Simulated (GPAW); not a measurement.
Al:

```
CELL_PARAMETERS angstrom
0.00000 2.02481 2.02481
2.02481 0.00000 2.02481
2.02481 2.02481 0.00000
ATOMIC_POSITIONS crystal
Al 0.00000 0.00000 0.00000
```

| Item | Value |
| --- | --- |
| Program | GPAW 26.7.0 |
| Task | relaxation of cell and atoms |
| Functional | PBEsol |
| Potentials or basis | PAW data sets generated in the run's folder for this functional |
| Cutoff | 600 eV |
| Basis | pw |
| k mesh | 11 × 11 × 11 |
| Occupations | fermi-dirac, width 0.05 eV |
| Spin | no spin polarisation |

At the start: pressure -1.8 GPa; volume 16.60 Å³/atom.

**Question.** How do energy, volume and symmetry change on relaxing?

**Answer.** Over 3 steps the energy falls by 2.1 meV/atom and the volume is 16.23 Å³/atom (-2.2 %); space group Fm-3m (No. 225, to 0.05 Å).

Step by step:
```
step  energy change (eV)  largest force (eV/Å)  pressure (GPa)  volume (Å³)
   1              0.0000                0.0000           -1.78        16.60
   2             -0.0012                0.0000           -1.17        16.47
   3             -0.0021                0.0000            0.03        16.23
```

Final structure:
```
Al
1.0
     0.00000    2.00952    2.00952
     2.00952    0.00000    2.00952
     2.00952    2.00952    0.00000
Al
1
Direct
  0.00000 0.00000 0.00000
```

The cell as given is a measured one (16.60 Å³/atom); PBEsol puts the equilibrium volume -2.2 % from it, thermal expansion not counted.

Caveat: the real-space grid changes only in steps as the cell moves.

A run of the PBEsol cell relaxation behind this took 20 s of wall time on one thread of Arm Neoverse V1. The host was shared, so the time is rough.
